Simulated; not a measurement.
ScF₃ (started from an entry of an open crystallographic database), relaxed with r2SCAN in a PAW code. The symmetry is Pm-3m (No. 221, cubic); a = 4.030 Å in the conventional setting, 16.36 Å³ an atom. Around Sc lie 6 F at 2.01 Å; around F lie 2 Sc at 2.01 Å.

The axes x, y and z are those of this cell:
```yaml
crystal:
  lattice:
    - [2.84936, 1.64508, 2.32674]
    - [-2.84936, 1.64508, 2.32674]
    - [0.00000, -3.29016, 2.32674]
  atoms:
    - { symbol: Sc, position: [0.00000, 0.00000, 0.00000] }
    - { symbol: F, position: [0.50000, 0.00000, 0.00000] }
    - { symbol: F, position: [0.00000, 0.50000, 0.00000] }
    - { symbol: F, position: [0.00000, 0.00000, 0.50000] }
```

Unstrained: With PBE the valence top lies at R and the conduction bottom at Γ, 6.277 eV higher; the smallest vertical gap, at Γ, is 6.798 eV. The lowest empty level at X lies only 37 meV higher, so the place of the conduction bottom isn't settled. r2SCAN gives an indirect gap of 6.985 eV, from R to Γ; the least direct gap is 7.504 eV at Γ. The lowest empty level at X lies only 37 meV higher, so the place of the conduction bottom isn't settled. With HSE06 the valence top lies at R and the conduction bottom at Γ, 8.799 eV higher; the smallest vertical gap, at Γ, is 9.311 eV. Meshes: PBE 6×6×6, r2SCAN 6×6×6, HSE06 4×4×4. Strains are changes of length per length, and xy shears are angles. After each strain the atoms were relaxed again with r2SCAN in this cell and within any symmetry left, so distortions that break it or need a larger cell weren't tested; points keep the names that they have in the unstrained zone. No spin polarisation and no zero-point or thermal motion.

(1) Estimate what isotropic -3.98 % on every length does to the gap.

(2) Estimate what uniaxial -1.26 % along z, other directions held does to the gap.

(3) Apply xy shear, engineering strain (angle) +5.34 %. How far does the gap move, against the unstrained cell?

(4) Estimate what uniaxial -5.28 % along x, other directions held does to the gap.

(5) Order the strained cells by their HSE06 gap, smallest first.
A. xy shear, engineering strain (angle) +5.34 %
B. isotropic -3.98 % on every length
C. uniaxial -5.28 % along x, other directions held
D. uniaxial -1.26 % along z, other directions held

## Answers

(1) PBE: the gap goes from 6.277 to 6.908 eV (+0.631 eV). r2SCAN: the gap goes from 6.985 to 7.652 eV (+0.667 eV). HSE06: the gap goes from 8.799 to 9.470 eV (+0.671 eV). The r2SCAN energy rises by 82.9 meV an atom.

(2) PBE: the gap goes from 6.277 to 6.339 eV (+0.062 eV). r2SCAN: the gap goes from 6.985 to 7.051 eV (+0.066 eV). HSE06: the gap goes from 8.799 to 8.865 eV (+0.066 eV). The r2SCAN energy rises by 1.1 meV an atom.

(3) PBE: the gap goes from 6.277 to 6.168 eV (-0.109 eV). r2SCAN: the gap goes from 6.985 to 6.874 eV (-0.111 eV). HSE06: the gap goes from 8.799 to 8.680 eV (-0.119 eV). The r2SCAN energy rises by 7.6 meV an atom.

(4) PBE: the gap goes from 6.277 to 6.464 eV (+0.187 eV). r2SCAN: the gap goes from 6.985 to 7.187 eV (+0.202 eV). HSE06: the gap goes from 8.799 to 8.989 eV (+0.190 eV). The r2SCAN energy rises by 24.5 meV an atom.

(5) A (8.68 eV), D (8.87 eV), C (8.99 eV), B (9.47 eV).

The meshes of the hybrids are coarse, so their gaps aren't converged to the digits shown.

Wall time of the runs with 4 atoms in the input: PBE single point (5 runs), 0.81 to 2.5 s each; r2SCAN single point (5 runs), 1.9 to 6.5 s each; HSE06 single point (5 runs), 17 to 32 s each. They ran on 4 threads of Arm Neoverse V1. Launch command: `dft run input.yaml --threads 4 --pin off --max-ram 4608MiB --backend cpu --events-out ev --progress --plain --runs-dir out`. The times give a sense of scale, and aren't a controlled comparison. The hosts were shared, so the times are rough. The program was a development build.
